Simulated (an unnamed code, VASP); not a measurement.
## Li27HF27 (start site: H_i (bond centre, by F)): VASP beside the unnamed code

Aim: how closely do two programs agree when they are given the same cell, functional and k mesh? The cell is taken from a series of runs on this material, whose earlier steps may have relaxed, scaled, displaced or heated it; both programs get it as it stands.

Program: the unnamed code. Level of theory: plane waves, with VASP 6.6.1 beside it; HSE06. Results are calculated unless marked as measured.

## (1) Set-up

The cell holds 55 atoms: 27 Li, 27 F and 1 H. Its edges and angles: a = 8.499 Å, b = 8.499 Å, c = 8.499 Å, α = 60.0°, β = 60.0°, γ = 60.0°. It derives from LiF (LiF (Fm-3m)). Nearest the centre at fractional (0.417, 0.583, 0.583): Li18 at 0.97 Å, F41 at 1.27 Å, H55 at 1.39 Å, Li24 at 2.16 Å, Li26 at 2.17 Å, F33 at 2.26 Å, F35 at 2.27 Å, Li15 at 2.27 Å. The cell carries charge −1.

Structure file:

```cif
data_structure
_symmetry_space_group_name_H-M 'P 1'
_symmetry_Int_Tables_number 1
_cell_length_a 8.4993
_cell_length_b 8.4993
_cell_length_c 8.4993
_cell_angle_alpha 60.000
_cell_angle_beta 60.000
_cell_angle_gamma 60.000
_cell_volume 434.14
loop_
_atom_site_label
_atom_site_type_symbol
_atom_site_fract_x
_atom_site_fract_y
_atom_site_fract_z
_atom_site_occupancy
Li1 Li 0.99679 0.99985 0.99831 1
Li2 Li 0.99685 0.99965 0.33461 1
Li3 Li 0.99852 0.00225 0.66433 1
Li4 Li 0.99679 0.33617 0.99812 1
Li5 Li 0.00146 0.33300 0.33146 1
Li6 Li 0.00119 0.33326 0.66322 1
Li7 Li 0.99856 0.66589 0.00063 1
Li8 Li 0.00126 0.66472 0.33171 1
Li9 Li 0.99860 0.66593 0.66439 1
Li10 Li 0.33307 0.99977 0.99828 1
Li11 Li 0.32991 0.00472 0.33141 1
Li12 Li 0.32989 0.00484 0.66325 1
Li13 Li 0.32989 0.33294 0.00315 1
Li14 Li 0.33097 0.33380 0.33230 1
Li15 Li 0.33012 0.33314 0.66322 1
Li16 Li 0.32995 0.66475 0.00323 1
Li17 Li 0.33020 0.66465 0.33169 1
Li18 Li 0.33945 0.66463 0.66310 1
Li19 Li 0.66273 0.00205 0.00035 1
Li20 Li 0.66190 0.00465 0.33137 1
Li21 Li 0.66273 0.00208 0.66427 1
Li22 Li 0.66185 0.33303 0.00294 1
Li23 Li 0.66211 0.33287 0.33131 1
Li24 Li 0.66025 0.34462 0.66210 1
Li25 Li 0.66275 0.66585 0.00044 1
Li26 Li 0.66045 0.66398 0.34260 1
Li27 Li 0.66033 0.66443 0.66259 1
F28 F 0.16368 0.16674 0.16520 1
F29 F 0.16244 0.16603 0.50054 1
F30 F 0.16364 0.16683 0.83379 1
F31 F 0.16249 0.50208 0.16445 1
F32 F 0.16248 0.50213 0.50059 1
F33 F 0.16301 0.50018 0.83313 1
F34 F 0.16368 0.83531 0.16529 1
F35 F 0.16307 0.83464 0.49865 1
F36 F 0.16298 0.83474 0.83319 1
F37 F 0.49901 0.16582 0.16414 1
F38 F 0.49908 0.16575 0.50057 1
F39 F 0.49687 0.16619 0.83318 1
F40 F 0.49907 0.50212 0.16415 1
F41 F 0.47970 0.48174 0.48044 1
F42 F 0.47891 0.48184 0.88798 1
F43 F 0.49692 0.83469 0.16467 1
F44 F 0.47889 0.88988 0.48023 1
F45 F 0.49691 0.83468 0.83312 1
F46 F 0.83238 0.16671 0.16514 1
F47 F 0.83175 0.16601 0.49841 1
F48 F 0.83155 0.16622 0.83313 1
F49 F 0.83172 0.50002 0.16444 1
F50 F 0.88527 0.48214 0.48064 1
F51 F 0.83152 0.50013 0.83303 1
F52 F 0.83157 0.83470 0.16463 1
F53 F 0.83156 0.83461 0.49853 1
F54 F 0.83069 0.83394 0.83235 1
H55 H 0.57951 0.58489 0.58282 1
```

## (2) VASP: single point, HSE06

With cell and atoms fixed, the geometry can't cause a difference; cores, projectors, grids and the points listed under the comparison can.

Lines of VASP's logs that name or quote its potential files are left out.

The run reads the wave functions of an earlier VASP run, which isn't shown here.

The input, INCAR:

```
SYSTEM = Li27HF27
PREC = Accurate
ENCUT = 650
EDIFF = 1E-06
NELM = 100
ISMEAR = 0
SIGMA = 0.01
LREAL = Auto
ALGO = Normal
LHFCALC = .TRUE.
AEXX = 0.25
GGA = PE
HFSCREEN = 0.208
LASPH = .TRUE.
NELECT = 272
NBANDS = 174
PRECFOCK = Fast
LORBIT = 11
LWAVE = .FALSE.
LCHARG = .FALSE.
ISIF = 2
```

The input, POSCAR:

```
Li27HF27
1.0
    0.0000000000      6.0098815534      6.0098815534
    6.0098815534      0.0000000000      6.0098815534
    6.0098815534      6.0098815534      0.0000000000
Li F H
27 27 1
Direct
    0.9967877844      0.9998491000      0.9983090244
    0.9968497440      0.9996455057      0.3346088131
    0.9985159655      0.0022466190      0.6643339764
    0.9967924279      0.3361727087      0.9981244851
    0.0014646053      0.3329954483      0.3314553301
    0.0011914932      0.3332581121      0.6632229328
    0.9985638763      0.6658930673      0.0006312183
    0.0012609105      0.6647187104      0.3317100623
    0.9986011585      0.6659330867      0.6643888361
    0.3330668017      0.9997652111      0.9982844072
    0.3299081939      0.0047171118      0.3314124142
    0.3298934939      0.0048413149      0.6632537631
    0.3298936347      0.3329428473      0.0031534811
    0.3309699524      0.3338035384      0.3322957056
    0.3301226942      0.3331432410      0.6632192912
    0.3299513263      0.6647506406      0.0032308499
    0.3302029752      0.6646521047      0.3316865876
    0.3394539672      0.6646332589      0.6631000361
    0.6627261165      0.0020501049      0.0003539225
    0.6619037255      0.0046523353      0.3313702279
    0.6627337862      0.0020813139      0.6642728436
    0.6618549122      0.3330313797      0.0029362388
    0.6621087398      0.3328670730      0.3313071811
    0.6602544398      0.3446233089      0.6621049281
    0.6627542199      0.6658484100      0.0004399244
    0.6604456960      0.6639811794      0.3425996732
    0.6603324503      0.6644299386      0.6625856300
    0.1636846222      0.1667383075      0.1652044500
    0.1624361166      0.1660326787      0.5005384908
    0.1636439313      0.1668273844      0.8337906043
    0.1624869345      0.5020758767      0.1644489955
    0.1624777241      0.5021270143      0.5005917819
    0.1630116930      0.5001842455      0.8331285630
    0.1636751393      0.8353076537      0.1652905449
    0.1630736386      0.8346410429      0.4986478846
    0.1629775194      0.8347376823      0.8331875010
    0.4990109126      0.1658209590      0.1641419614
    0.4990787101      0.1657498395      0.5005692773
    0.4968739743      0.1661881758      0.8331778084
    0.4990727481      0.5021210120      0.1641459328
    0.4797003404      0.4817434943      0.4804376189
    0.4789073590      0.4818404470      0.8879769703
    0.4969220419      0.8346946292      0.1646682019
    0.4788874288      0.8898799926      0.4802260516
    0.4969062275      0.8346776815      0.8331232564
    0.8323765520      0.1667125759      0.1651364124
    0.8317467870      0.1660090778      0.4984133145
    0.8315528436      0.1662229974      0.8331252784
    0.8317199160      0.5000220602      0.1644387408
    0.8852664441      0.4821395833      0.4806411830
    0.8315158442      0.5001269664      0.8330279972
    0.8315701358      0.8346997863      0.1646291941
    0.8315583978      0.8346053711      0.4985300310
    0.8306892021      0.8339424559      0.8323503463
    0.5795147614      0.5848892741      0.5828213938
```

The input, KPOINTS:

```
Automatic mesh
0
Gamma
1 1 1
0 0 0
```

Potentials, in the order of the species: Li_sv, F and H (PBE family, release 64).

Started as:

```bash
$ export OMP_NUM_THREADS=3
$ mpirun -np 1 vasp_gam
```

Numbers of over 12 decimals in the logs are rounded to 6 here.

The program printed:

```text
[banner, memory and clock lines left out]
running    1 mpi-ranks, on    1 nodes
[...]
Offloading initialized ...    1 GPUs detected
[...]
LDA part: xc-table for (Slater+PW92), standard interpolation
 found WAVECAR, reading the header
 POSCAR, INCAR and KPOINTS ok, starting setup
[...]
reading WAVECAR
 the WAVECAR file was read successfully
 initial charge from wavefunction
 entering main loop
       N       E                     dE             d eps       ncg     rms          rms(c)
DAV:   1    -0.303779107567E+03   -0.30378E+03   -0.45299E+00   360   0.852E+00    0.156E+00
DAV:   2    -0.303816843533E+03   -0.37736E-01   -0.49551E-01   488   0.188E+00    0.972E-01
DAV:   3    -0.303802397766E+03    0.14446E-01   -0.38313E-02   440   0.589E-01    0.621E-01
DAV:   4    -0.303799813109E+03    0.25847E-02   -0.45514E-03   456   0.164E-01    0.407E-01
[...]
DAV:   8    -0.303797946005E+03    0.33159E-04   -0.20708E-05   456   0.164E-02    0.451E-02
DAV:   9    -0.303797938907E+03    0.70978E-05   -0.72827E-06   392   0.106E-02    0.271E-02
DAV:  10    -0.303797938546E+03    0.36119E-06   -0.27894E-06   264   0.691E-03
   1 F= -.30379794E+03 E0= -.30379794E+03  d E =-.144592E-15
```

From OUTCAR (step 2):

```text
  Total       14.7611016     14.7284041     14.7455647      0.1151884      0.0377891      0.1432862
  in kB       54.4755494     54.3548798     54.4182107      0.4251005      0.1394598      0.5287948
  external PRESSURE =      54.4162133 kB  Pullay stress =       0.0000000 kB

 POSITION                                       TOTAL-FORCE (eV/Angst)
 -----------------------------------------------------------------------------------
     12.00869     11.99030     11.99955         0.002525      0.000876      0.002479
      8.01871      8.00191     11.99870        -0.003720      0.000097      0.003703
      4.00607      9.99353      6.01446         0.000151      0.001495     -0.003443
      8.01897     11.98921      8.01096        -0.004981      0.004507     -0.002487
      3.99327      2.00081      2.01007         0.008983      0.001265     -0.003569
      5.98873      3.99305      2.01000         0.001404      0.003558     -0.001183
      4.00573      6.00504     10.00319         0.000434      0.000875      0.003919
      5.98842      2.00112      4.00246         0.002710      0.001234      0.001491
      7.99508      9.99437     10.00365         0.003406      0.001769      0.002317
     12.00804      8.00126      8.01016         0.006352      0.000005     -0.002290
      2.02010      3.97446      2.01106        -0.001109     -0.000032     -0.000933
      4.01517      5.96870      2.01172        -0.006017     -0.002219     -0.000885
      2.01990      2.00157      3.98357        -0.001932      0.001575      0.004688
      4.00318      3.98615      3.99521         0.002818      0.000947      0.002462
[...]
-----------------------------------------------------------------------------------
    total drift:                                0.003680      0.035860      0.019055

  FREE ENERGIE OF THE ION-ELECTRON SYSTEM (eV)
  ---------------------------------------------------
  free  energy   TOTEN  =      -303.7979385456 eV

  energy  without entropy=     -303.7979385456  energy(sigma->0) =     -303.79793855

[... 3 further parts left out ...]
[key lines of the parts left out:]
E-fermi :   2.7234
```

The run ends at a pressure of 5.44 GPa, with forces up to 0.020 eV/Å.

[end of part 1 of 2]

[Lines on the potential files, build, host, timing and source positions are cut from VASP's logs without a mark.]

[Logs are printed without paths, hosts, clocks, repeated set-up lines and the standing remarks that a program may print on its own settings, such as how far it seeks lower states.]

[Hosts, paths, dates, database ids (printed as entryN), source tags and the programs' standing remarks are cut or masked in the printed files.]

[VASP runs that did not converge can be left out without a line of their own.]
